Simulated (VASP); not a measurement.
Input of a VASP 6.6.1 run:

Contents of INCAR:

```
SYSTEM = GaN
ALGO     = Fast           ! electronic algorithm
EDIFF    = 1E-6           ! SCF threshold, eV
ENCUT    = 520            ! plane-wave cutoff, eV
GGA      = CA             ! functional
ISIF     = 2              ! what is computed and relaxed
ISMEAR   = 0              ! smearing method
LASPH    = .True.         ! aspherical terms in the spheres
LCHARG   = .False.        ! write CHGCAR
LREAL    = .False.        ! projectors in reciprocal space
LWAVE    = .False.        ! write WAVECAR
NBANDS   = 16             ! bands
NELM     = 100            ! most SCF steps
PREC     = Accurate       ! precision mode
SIGMA    = 0.05           ! smearing width, eV
```

File KPOINTS:

```
k-points
0
Gamma
  10 10 10
  0 0 0
```

POSCAR

```
GaN
1.0
    0.0000000000      2.2535006075      2.2535006075
    2.2535006075      0.0000000000      2.2535006075
    2.2535006075      2.2535006075      0.0000000000
Ga N
1 1
Direct
    0.0000000000      0.0000000000      0.0000000000
    0.7500000000      0.6501553409      0.7500000000
```

Potentials or basis: VASP PAW LDA potentials, release 64 (Ga_d, N).

Command:

```console
$ cat potpaw_LDA.64/Ga_d/POTCAR potpaw_LDA.64/N/POTCAR > POTCAR
$ mpirun -np 1 vasp_std > vasp.out
```

Question: What does it give for the largest force?

Answer: 5.306 eV/Å.

Question: Predict the pressure.

Answer: 5.1 GPa.

Forces in eV/Å, atoms in the order of the input:
```
Ga  -3.165  2.850 -3.165
N    3.165 -2.850  3.165
```

Caveat: forces of over 1 eV/Å show positions far from the minimum, so gaps and moduli don't describe the material at rest.

Timing: the LDA single point behind this (2 atoms in its input) took 34 s of wall time on one MPI rank of Intel Xeon 6975P-C (Granite Rapids). The host was shared with other jobs.
